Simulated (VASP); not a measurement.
Crystal: Sb7Mo3.

```
CELL_PARAMETERS angstrom
-4.81041 4.81041 4.81041
4.81041 -4.81041 4.81041
4.81041 4.81041 -4.81041
ATOMIC_POSITIONS crystal
Sb 0.75000 0.25000 0.50000
Sb 0.50000 0.25000 0.75000
Sb 0.50000 0.75000 0.25000
Sb 0.25000 0.50000 0.75000
Sb 0.75000 0.50000 0.25000
Sb 0.25000 0.75000 0.50000
Sb 0.32103 0.32103 0.32103
Sb 0.00000 0.00000 0.32103
Sb 0.32103 0.00000 0.00000
Sb 0.00000 0.32103 0.00000
Sb 0.67897 0.00000 0.00000
Sb 0.00000 0.67897 0.00000
Sb 0.00000 0.00000 0.67897
Sb 0.67897 0.67897 0.67897
Mo 0.34151 0.34151 0.00000
Mo 0.00000 0.34151 0.34151
Mo 0.00000 0.65849 0.65849
Mo 0.65849 0.00000 0.65849
Mo 0.34151 0.00000 0.34151
Mo 0.65849 0.65849 0.00000
```

The cell is a database's computed one.

* Program: VASP 6.6.1
* Task: relaxation of cell and atoms
* Functional: LDA
* Potentials or basis: VASP PAW LDA potentials, release 64 (Sb, Mo_sv)
* Cutoff: 600 eV
* k mesh: 6 × 6 × 6
* Occupations: methfessel-paxton, width 0.1 eV
* Spin: no spin polarisation

At the start: pressure -4.8 GPa; volume 22.26 Å³/atom.

Q: Where does the relaxation end?

A: Over 7 steps the energy falls by 13.8 meV/atom and the volume is 21.37 Å³/atom (-4.0 %); space group Im-3m (No. 229, to 0.05 Å).

Step by step:
| step | energy change (eV) | largest force (eV/Å) | pressure (GPa) | volume (Å³) |
| --- | --- | --- | --- | --- |
| 1 | 0.0000 | 0.0643 | -4.76 | 445.25 |
| 2 | 0.3162 | 0.3815 | 8.40 | 404.00 |
| 3 | -0.2721 | 0.1110 | -0.08 | 427.88 |
| 4 | -0.2722 | 0.1145 | 0.02 | 427.54 |
| 5 | -0.2760 | 0.0460 | 0.03 | 427.33 |
| 6 | -0.2764 | 0.0286 | 0.03 | 427.23 |
| 7 | -0.2766 | 0.0033 | -0.04 | 427.47 |

Final structure:
```
Sb Mo
1.0
    -4.74551    4.74551    4.74551
     4.74551   -4.74551    4.74551
     4.74551    4.74551   -4.74551
Sb Mo
14 6
Cartesian
  0.0000 4.7455 2.3728
  2.3728 4.7455 0.0000
  2.3728 0.0000 4.7455
  4.7455 2.3728 0.0000
  0.0000 2.3728 4.7455
  4.7455 0.0000 2.3728
  1.5275 1.5275 1.5275
  6.2730 -3.2180 3.2180
  -1.5275 1.5275 1.5275
  1.5275 -1.5275 1.5275
  -3.2180 3.2180 3.2180
  3.2180 -3.2180 3.2180
  -1.5275 7.9635 1.5275
  3.2180 3.2180 3.2180
  0.0000 0.0000 3.2461
  3.2461 0.0000 0.0000
  6.2450 0.0000 0.0000
  4.7455 1.4995 4.7455
  4.7455 -1.4995 4.7455
  0.0000 0.0000 6.2450
```

Run time: the LDA cell relaxation behind this (20 atoms in its input) needed 18 min of wall time on 8 MPI ranks of Intel Xeon Platinum 8488C (Sapphire Rapids). Command: `mpirun -np 8 vasp_std > vasp.out`. The host was shared with other jobs, which can slow a run.
